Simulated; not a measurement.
# SnS2 (Berndtite-2T) (P1) in the unnamed code: convergence with wavefunction cutoff

Aim: find how far wavefunction cutoff must go before the results for SnS2 (Berndtite-2T) settle, at LDA. This setting moves, with any that are tied to it; all else stays.

Everything below comes from runs of the unnamed code. Logs are shortened: lines on timing, memory, paths and dates and some standing lists are left out, and cuts for length are marked.

## 1. The cell of the first run

The typed cell holds 3 atoms: a = 3.639 Å, b = 3.639 Å, c = 5.868 Å, α = 90.00°, β = 90.00°, γ = 120.00°.

The cell isn't the ideal one: atoms moved at random, drawn with an rms of 0.05 Å.

## 2. With wavefunction cutoff 400 eV

File input.yaml:

```yaml
crystal:
  lattice:
    - [3.639, 0.0, 0.0]
    - [-1.8195, 3.1514664444, 0.0]
    - [0.0, 0.0, 5.868]
  atoms:
    - { symbol: Sn, position: [-0.009844, -0.011476, 0.00451] }
    - { symbol: S, position: [0.660315, 0.332552, 0.748974] }
    - { symbol: S, position: [0.336134, 0.667745, 0.244599] }
hamiltonian:
  xc: lda
  pseudopotentials: { kind: paw, source: jth, xc_functional: pbe }
kpoints:
  mp_grid: { grid: [6, 6, 4] }
scf:
  occupations: { method: gaussian, width: 0.1 }
output:
  forces: true
  stress: true
  eigenvalues: true
basis:
  ecutwfc: "400 eV"
```

Potentials or basis: JTH PAW.

On the command line:

```sh
dft run input.yaml --threads 2 --pin off --max-ram 5632MiB --backend cpu --events-out ev --progress --plain --runs-dir out
```

Run time: 3.4 s. Hardware: 2 threads of Arm Neoverse V2, shared host; peak memory 0.33 GiB.

Results:

| Item | Value |
| --- | --- |
| Free energy | -7610.2203 eV |
| Pressure | 0.1 GPa |
| Largest force | 0.844 eV/Å |
| Band gap on the k mesh | 1.28 eV, indirect (least direct gap 1.70 eV) |

## 3. With wavefunction cutoff 500 eV

input.yaml: that of step 2 with these lines changed.

```diff
@@ -21,2 +21,2 @@
 basis:
-  ecutwfc: "400 eV"
+  ecutwfc: "500 eV"
```

Potentials or basis: JTH PAW.

On the command line:

```sh
dft run input.yaml --threads 2 --pin off --max-ram 5632MiB --backend cpu --events-out ev --progress --plain --runs-dir out
```

It took 5 s on 2 threads of Arm Neoverse V2, shared host; peak memory 0.36 GiB.

Results:

```
Free energy            : -7610.2805 eV
Pressure               : 0.1 GPa
Largest force          : 0.845 eV/Å
Band gap on the k mesh : 1.28 eV, indirect (least direct gap 1.71 eV)
```

## 4. With wavefunction cutoff 600 eV

input.yaml: that of step 3 with these lines changed.

```diff
@@ -21,2 +21,2 @@
 basis:
-  ecutwfc: "500 eV"
+  ecutwfc: "600 eV"
```

On the command line:

```sh
dft run input.yaml --threads 2 --pin off --max-ram 5632MiB --backend cpu --events-out ev --progress --plain --runs-dir out
```

It took 7.3 s on 2 threads of Arm Neoverse V2, shared host; peak memory 0.4 GiB.

What came out:

- Free energy: -7610.2995 eV
- Pressure: 0.1 GPa
- Largest force: 0.845 eV/Å
- Band gap on the k mesh: 1.28 eV, indirect (least direct gap 1.71 eV)

## 5. With wavefunction cutoff 700 eV

input.yaml: that of step 4 with these lines changed.

```diff
@@ -21,2 +21,2 @@
 basis:
-  ecutwfc: "600 eV"
+  ecutwfc: "700 eV"
```

On the command line:

```sh
dft run input.yaml --threads 2 --pin off --max-ram 5632MiB --backend cpu --events-out ev --progress --plain --runs-dir out
```

Wall time 9 s (2 threads of Arm Neoverse V2, shared host); peak memory 0.43 GiB.

Results:

| Item | Value |
| --- | --- |
| Free energy | -7610.3124 eV |
| Pressure | 0.1 GPa |
| Largest force | 0.845 eV/Å |
| Band gap on the k mesh | 1.28 eV, indirect (least direct gap 1.71 eV) |

## 6. With wavefunction cutoff 850 eV

input.yaml: that of step 5 with these lines changed.

```diff
@@ -21,2 +21,2 @@
 basis:
-  ecutwfc: "700 eV"
+  ecutwfc: "850 eV"
```

Potentials or basis: JTH PAW.

On the command line:

```sh
dft run input.yaml --threads 2 --pin off --max-ram 5632MiB --backend cpu --events-out ev --progress --plain --runs-dir out
```

Run time: 9.8 s. Hardware: 2 threads of Arm Neoverse V2, shared host; peak memory 0.51 GiB.

Results (log left out):

```
Free energy            : -7610.3325 eV
Pressure               : 0.1 GPa
Largest force          : 0.845 eV/Å
Band gap on the k mesh : 1.28 eV, indirect (least direct gap 1.71 eV)
```

## 7. With wavefunction cutoff 1000 eV

input.yaml: that of step 6 with these lines changed.

```diff
@@ -21,2 +21,2 @@
 basis:
-  ecutwfc: "850 eV"
+  ecutwfc: "1000 eV"
```

On the command line:

```sh
dft run input.yaml --threads 2 --pin off --max-ram 5632MiB --backend cpu --events-out ev --progress --plain --runs-dir out
```

Wall time 11 s (2 threads of Arm Neoverse V2, shared host); peak memory 0.51 GiB.

Results (log left out):

```yaml
Free_energy: -7610.3350 eV
Pressure: 0.1 GPa
Largest_force: 0.845 eV/Å
Band_gap_on_the_k_mesh: 1.28 eV, indirect (least direct gap 1.71 eV)
```

## 8. With wavefunction cutoff 1200 eV

input.yaml: that of step 7 with these lines changed.

```diff
@@ -21,2 +21,2 @@
 basis:
-  ecutwfc: "1000 eV"
+  ecutwfc: "1200 eV"
```

On the command line:

```sh
dft run input.yaml --threads 2 --pin off --max-ram 5632MiB --backend cpu --events-out ev --progress --plain --runs-dir out
```

It took 13 s on 2 threads of Arm Neoverse V2, shared host; peak memory 0.61 GiB.

It converged, with:

* Free energy: -7610.3444 eV
* Pressure: 0.1 GPa
* Largest force: 0.845 eV/Å
* Band gap on the k mesh: 1.28 eV, indirect (least direct gap 1.71 eV)

## 9. With wavefunction cutoff 1400 eV

input.yaml: that of step 8 with these lines changed.

```diff
@@ -21,2 +21,2 @@
 basis:
-  ecutwfc: "1200 eV"
+  ecutwfc: "1400 eV"
```

Potentials or basis: JTH PAW.

On the command line:

```sh
dft run input.yaml --threads 2 --pin off --max-ram 5632MiB --backend cpu --events-out ev --progress --plain --runs-dir out
```

It took 16 s on 2 threads of Arm Neoverse V2, shared host; peak memory 0.7 GiB.

Results (log left out):

| Property | Result |
| --- | --- |
| Free energy | -7610.3482 eV |
| Pressure | 0.1 GPa |
| Largest force | 0.845 eV/Å |
| Band gap on the k mesh | 1.28 eV, indirect (least direct gap 1.71 eV) |

## 10. With wavefunction cutoff 1700 eV

input.yaml: that of step 9 with these lines changed.

```diff
@@ -21,2 +21,2 @@
 basis:
-  ecutwfc: "1400 eV"
+  ecutwfc: "1700 eV"
```

Potentials or basis: JTH PAW.

On the command line:

```sh
dft run input.yaml --threads 2 --pin off --max-ram 5632MiB --backend cpu --events-out ev --progress --plain --runs-dir out
```

Log:

```text
Warning: basis.ecutwfc = 1700 eV is below the records' recommended 6600 eV, and the density's cutoff is lower with it unless basis.ecutrho_ratio is high enough to keep the records' density cutoff: compare with a run at a higher cutoff
Warning: the checks of this Sn dataset prove no rule for summing its radial tables, as where they were carried onto another mesh than they were made on, and Gregory's rule is taken, under which a leading mesh point left out moves its sums only by what lay on the interval it spanned. That does not make them correct, and they differ from Quantum ESPRESSO's on this file; a re-export a fraction of a mesh step off can move them. hamiltonian.pseudopotentials.radial_quadrature: simpson_from_first_knot sums it by `pw.x`'s rule; on a PAW file no value gives `pw.x`'s numbers. What more to know: hamiltonian.pseudopotentials.radial_quadrature, in the input reference
Warning: the checks of this S dataset prove no rule for summing its radial tables, as where they were carried onto another mesh than they were made on, and Gregory's rule is taken, under which a leading mesh point left out moves its sums only by what lay on the interval it spanned. That does not make them correct, and they differ from Quantum ESPRESSO's on this file; a re-export a fraction of a mesh step off can move them. hamiltonian.pseudopotentials.radial_quadrature: simpson_from_first_knot sums it by `pw.x`'s rule; on a PAW file no value gives `pw.x`'s numbers. What more to know: hamiltonian.pseudopotentials.radial_quadrature, in the input reference
Warning: RAYON_NUM_THREADS=2 ignored (pool sized by the plan → 2); use --threads N
Engine: dft, aarch64-unknown-linux-gnu
Pseudopotentials: kind: paw
Pseudopotential: Sn, paw, valence charge 14, recommended cutoff 6600 eV (normal), Sn.paw
Pseudopotential: S, paw, valence charge 6, recommended cutoff 780 eV (normal), S.paw
Functional definition: SPW92
  exchange = slater_x
  correlation = pw_c
Crystal: 3 atoms, lattice volume = 67.295 Å³
Basis set: ecut = 1700 eV, 10695 PW (Γ)
Bands: 17, of which v1, the nominal top of the filled ones, is band 13 counted from 1 (12 counted from 0)
Symmetry: 1 space group operations
Space group: P1 (ITA 1), of the structure as read, at distance tolerance 4.1e-5 Å
k-points: 76 of 144 (time reversal used)
Non-local potential: Sn, projectors of the file, l = 0: 2, l = 1: 2, l = 2: 2
Non-local potential: S, projectors of the file, l = 0: 2, l = 1: 2
PAW form: soft (Blöchl's): semilocal exchange-correlation on the pseudo side does not see the compensation charge
PAW frozen core: Sn, regenerated for the run's functional, and the local potential with it (the file was generated under x = pbe(κ = 0.804, μ = 0.2195149727645171), c = pbe(β = 0.06672455060314922))
PAW frozen core: S, regenerated for the run's functional, and the local potential with it (the file was generated under x = pbe(κ = 0.804, μ = 0.2195149727645171), c = pbe(β = 0.06672455060314922))
PAW one-centre angular grid: Sn, 590 points (default); XC on 64 Gauss nodes
[... 17 lines left out ...]
Harris-Foulkes:  -7610.375118 eV  (|F-HF|=2.57e-8)
Internal energy: -7610.375118 eV  (E = F + TS)
E sigma→0 (E₀):  -7610.375118 eV
Fermi energy:    6.938002 eV
--- Per-component energies (eV) ---
  E_band       = -125.702342
  E_kinetic    = 564.378009
  E_local      = -2568.441104  (includes V_loc(G=0)·N_el)
  E_nonlocal   = 843.274811
  E_hartree    = 976.601110
  E_xc         = -384.257263
  E_vxc        = -330.979611  (∫ρ·V_xc dr)
  E_paw        = -5449.562155  (= ΣΔE_a)
  E_vpaw       = -587.136533  (= ΣTr[D̂ρ^β])
  E_aug_tail   = -0.000139  (compensation charges beyond the density's cutoff)
  E_ewald      = -1593.098692
  E_core_change = 0.730306  (= ΣΔE_core)
  E_smearing   = -0.000000  (= −TS)
  E_closure    = -0.000000  (closes the sum)
  Σ components = -7610.375118   (vs F -7610.375118, Δ=0.00e0)
--- Forces (eV/Å), atoms counted from 1 ---
  atom   1  Sn     0.08633473     0.24796648    -0.80339894
  atom   2  S      0.04258876    -0.09417308     0.24702223
  atom   3  S     -0.12892428    -0.15379497     0.55640848
  max |Σ_I F_I| component: 3.18e-5 eV/Å
--- Stress (GPa, compression-positive) ---
        0.121786       0.096619      -0.511901
        0.096619      -0.096371      -0.166460
       -0.511901      -0.166459       0.171629
  P = ⅓ Tr σ = 0.0657 GPa (0.657 kbar)
--- Band table (eV; the first three rows and the last of 76) ---
  k-point 0: bands = ["-14.6095", "-14.6069", "-14.5630", "-14.5324", "-14.5321", "-7.6865", "-5.4670", "0.5698", "5.4071", "5.5594", "5.9606", "6.0454", "6.3035", "8.0149", "9.7017", "11.4661", "11.5903"]
  k-point 1: bands = ["-14.6095", "-14.6069", "-14.5629", "-14.5324", "-14.5322", "-7.6121", "-5.6483", "1.0448", "5.2461", "5.3864", "5.5229", "6.0253", "6.0953", "8.7310", "9.7610", "11.3377", "11.4520"]
  k-point 2: bands = ["-14.6095", "-14.6069", "-14.5628", "-14.5325", "-14.5322", "-7.5262", "-5.8334", "1.6807", "4.2955", "5.3641", "5.4938", "6.0818", "6.1429", "9.1751", "9.8260", "11.2168", "11.3221"]
  k-point 75: bands = ["-14.6942", "-14.5740", "-14.5728", "-14.5007", "-14.4953", "-5.5948", "-5.0008", "-0.9102", "1.3372", "3.7450", "4.4647", "5.5439", "5.6600", "7.6130", "10.7294", "11.6337", "12.5517"]
```

It took 24 s on 2 threads of Arm Neoverse V2, shared host; peak memory 0.88 GiB.

What came out:

```
Free energy            : -7610.3751 eV
Pressure               : 0.1 GPa
Largest force          : 0.845 eV/Å
Band gap on the k mesh : 1.28 eV, indirect (least direct gap 1.71 eV)
```

## 11. Summary

| wavefunction cutoff | energy less the tightest run, at zero smearing (meV/atom) | pressure (GPa) | SCF cycles | CPU time (s) | peak memory (GiB) |
| --- | --- | --- | --- | --- | --- |
| 400 eV | 51.60 | 0.12 | 8 | 6.6 | 0.33 |
| 500 eV | 31.55 | 0.10 | 8 | 9.9 | 0.36 |
| 600 eV | 25.22 | 0.07 | 8 | 14 | 0.4 |
| 700 eV | 20.91 | 0.07 | 8 | 18 | 0.43 |
| 850 eV | 14.20 | 0.07 | 8 | 19 | 0.51 |
| 1000 eV | 13.38 | 0.07 | 8 | 21 | 0.51 |
| 1200 eV | 10.24 | 0.07 | 8 | 26 | 0.61 |
| 1400 eV | 8.99 | 0.07 | 8 | 31 | 0.7 |
| 1700 eV | 0.00 | 0.07 | 8 | 47 | 0.88 |

Against the tightest run, the pressure stays within 0.1 GPa from 400 eV on. Not settled before the last step: the energy (to 1 meV/atom). The tightest run that finished is the yardstick and may itself not be fully converged.

Caveats: spin-orbit coupling is left out, which moves the levels of the heavy elements; the cutoff lies under the one recommended for these potentials.
